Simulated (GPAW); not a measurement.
SiTe2:

```
Te Si
1.0
     3.80047    0.00000    0.00000
    -1.90024    3.29130    0.00000
     0.00000    0.00000    7.07909
Te Si
2 1
Direct
  0.66667 0.33333 0.22659
  0.33333 0.66667 0.77341
  0.00000 0.00000 0.00000
```

The cell comes from a database or a generator and needn't be the stable form of this composition.

```yaml
Program: GPAW 26.7.0
Task: relaxation of cell and atoms
Functional: PBEsol
Dispersion: D3
Potentials_or_basis: PAW data sets generated in the run's folder for this functional
Cutoff: 600 eV
Basis: pw
k_mesh: 7 × 7 × 4
Occupations: fermi-dirac, width 0.05 eV
Spin: no spin polarisation
```

At the start: pressure -2.5 GPa; volume 29.52 Å³/atom.

Problem. How do energy, volume and symmetry change on relaxing?

Solution. Over 12 steps the energy falls by 24.3 meV/atom and the volume is 25.73 Å³/atom (-12.8 %); space group P-3m1 (No. 164, to 0.05 Å).

Step by step:
```tsv
step	energy change (eV)	largest force (eV/Å)	pressure (GPa)	volume (Å³)
1	0.0000	0.0628	-2.49	88.55
2	-0.0097	0.0910	-2.19	87.97
3	-0.0447	0.2755	0.33	83.64
4	-0.0465	0.2271	0.14	83.75
5	-0.0511	0.0303	-0.33	83.50
6	-0.0519	0.0035	-0.34	83.21
7	-0.0541	0.0479	-0.29	82.34
8	-0.0590	0.0627	-0.19	80.78
9	-0.0651	0.1014	0.10	77.80
10	-0.0684	0.1027	0.03	77.33
11	-0.0729	0.0436	-0.20	77.13
12	-0.0730	0.0139	-0.10	77.20
```

Final structure:
```xyz
3
Lattice="3.7064 0.0000 0.0000 -1.8532 3.2098 0.0000 0.0000 0.0000 6.4893" Properties=species:S:1:pos:R:3 pbc="T T T"
Te    1.8532    1.0699    1.6443
Te    0.0000    2.1399    4.8450
Si    0.0000    0.0000    0.0000
```

Caveat: the real-space grid changes only in steps as the cell moves.

Time and hardware: the PBEsol+D3 cell relaxation behind this (3 atoms in its input) took 4.7 min (wall time) on one thread of Arm Neoverse V1. The host was shared, so the time is rough.
